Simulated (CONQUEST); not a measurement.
Crystal: ScF3.

```
CELL_PARAMETERS angstrom
4.01245 0.00000 0.00000
0.00000 4.01245 0.00000
0.00000 0.00000 4.01245
ATOMIC_POSITIONS crystal
Sc 0.00000 0.00000 0.00000
F 0.50000 0.00000 0.00000
F 0.00000 0.50000 0.00000
F 0.00000 0.00000 0.50000
```

Base run:

| Property | Result |
| --- | --- |
| Program | CONQUEST 1.3 |
| Functional | PBE |
| Potentials or basis | PseudoDojo NC PBE, DZP, grid cutoff 150 Ha |
| k mesh | 7 × 7 × 7 |
| Occupations | fermi-dirac, width 0.05 eV |
| Spin | no spin polarisation |

Its results: band gap on the k mesh 6.05 eV, indirect (least direct gap 6.56 eV); pressure 5.0 GPa.

Task: The run is repeated on the same cell with these changes: potentials or basis from PseudoDojo NC PBE, DZP, grid cutoff 150 Ha to PseudoDojo NC PBE, SZP, grid cutoff 150 Ha. What comes out?

Result: Band gap on the k mesh 5.84 eV, indirect (least direct gap 6.30 eV); pressure 4.5 GPa.

Caveats: an odd mesh through Γ misses points on the zone boundary, where band edges often lie; the basis of atomic orbitals isn't converged, which shifts pressures, moduli and gaps; the atomic basis is small (some runs).

Of two timed runs behind this (PBE single point), the shorter took 30 s of wall time and the longer 54 s, on one thread of Intel Xeon Platinum 8488C (Sapphire Rapids). Launch command: `Conquest`. The hosts were shared with other jobs.
